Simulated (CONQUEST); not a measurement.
Runs of CONQUEST 1.3 on MgTl. The structure is cubic, space group Pm-3m (No. 221). The conventional cell has a = 3.628 Å, b = 3.628 Å, c = 3.628 Å, α = 90.00°, β = 90.00°, γ = 90.00°. Around Tl (site symmetry m-3m) lie 8 Mg at 3.14 Å. Mg (site symmetry m-3m) has 8 Tl at 3.14 Å as nearest neighbours. 

```csv
task,level,potentials or basis,cell,k mesh,smearing,SCF tolerance,ensemble,temperature,max steps of the ions,other keys,gap on the mesh (eV),pressure (GPa)
density of states,revPBE,"PseudoDojo NC PBE, DZ, grid cutoff 120 Ha","atoms moved at random, drawn with an rms of 0.02 Å",7 × 7 × 7,fermi-dirac 0.2 eV,1e-06,-,-,-,Diag.GammaCentred = F,none,-
single point,LDA-PZ,"PseudoDojo NC LDA, DZ, grid cutoff 120 Ha",volume scaled by 0.96,6 × 6 × 6,fermi-dirac 0.01 eV,1e-06,-,-,-,General.PartitionMethod = Hilbert,none,(a)
single point,PBE,"PseudoDojo NC PBE, DZP, grid cutoff 120 Ha",as given,7 × 7 × 7,fermi-dirac 0.05 eV,1e-06,-,-,-,-,none,2.3
single point,WC,"PseudoDojo NC PBEsol, DZ, grid cutoff 120 Ha",as given,6 × 6 × 6,methfessel-paxton of order 2 0.2 eV,1e-06,-,-,-,-,none,0.9
single point,B86bPBE,"PseudoDojo NC PBE, SZ, grid cutoff 100 Ha",volume scaled by 0.92,6 × 6 × 6,methfessel-paxton of order 2 0.2 eV,1e-06,-,-,-,-,none,11.4
```

Alike in all rows: no spin polarisation.

Estimate the missing entries.

(a) 0.5.

Caveats: the basis of atomic orbitals isn't converged, which shifts pressures, moduli and gaps; the atomic basis is small (some runs); the potentials were made for another functional, which shifts forces and pressure (some runs).

A k mesh can miss the band edges, and the runs leave out spin-orbit coupling on Tl.

A gap of «none» marks a metal or a gap under the smearing width.

Run times: 5 timed runs behind this took 8.5 to 23 s of wall time each (median 14 s), on one thread of AMD EPYC 9R45 (Zen 5) or Intel Xeon 6975P-C (Granite Rapids). Of these: B86bPBE single point, 8.5 s; WC single point, 14 s; LDA-PZ single point, 14 s; PBE single point, 23 s. Launch command of the longest: `Conquest`. This isn't a like-for-like benchmark. The hosts were shared with other jobs.
